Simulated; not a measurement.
Crystal: HgS.

```
Hg S
1.0
     0.00000    2.92585    2.92585
     2.92585    0.00000    2.92585
     2.92585    2.92585    0.00000
Hg S
1 1
Direct
  0.00000 0.00000 0.00000
  0.75000 0.75000 0.75000
```

Measurements of this composition are mostly on another form, of space group No. 152.

```yaml
Program: an electronic-structure code
Task: relaxation of cell and atoms
Functional: revPBE
Dispersion: D3(BJ)
Potentials_or_basis: built-in PAW
Cutoff: "420 eV (not typed: the program's choice for these potentials)"
k_mesh: 8 × 8 × 8
Occupations: fermi-dirac, width 0.05 eV
Spin: no spin polarisation
```

At the start: volume 25.05 Å³/atom.

**Question.** Where does the relaxation end?

**Answer.** It ends after 3 steps and the volume is 25.62 Å³/atom (+2.3 %); space group F-43m (No. 216, to 0.05 Å).

The path:
```tsv
step	energy change (eV)	largest force (eV/Å)	volume (Å³)
1	0.0000	0.0000	50.09
2	-0.0046	0.0000	51.23
3	-0.0048	0.0000	51.23
```

Final structure:
```
Hg S
1.0
     0.00000    2.94781    2.94781
     2.94781    0.00000    2.94781
     2.94781    2.94781    0.00000
Hg S
1 1
Direct
  0.00000 0.00000 0.00000
  0.75000 0.75000 0.75000
```

Caveat: the plane-wave basis is chosen anew once the cell has moved, so the energies of steps on either side of that aren't comparable; the PAW data sets come from PBE, with cores solved anew for the run's functional, which leaves a small shift of forces and pressure.

Run time: the revPBE+D3(BJ) cell relaxation behind this (2 atoms in its input) took 8.3 s (wall time) on 2 threads of Intel Xeon at 2.5 GHz (Skylake/Cascade Lake), with a peak memory of 0.36 GiB. The command was `dft run input.yaml --threads 2 --pin off --max-ram 5632MiB --backend cpu --events-out ev --progress --plain --runs-dir out`. The host was shared, so the time is rough. The program was a development build.
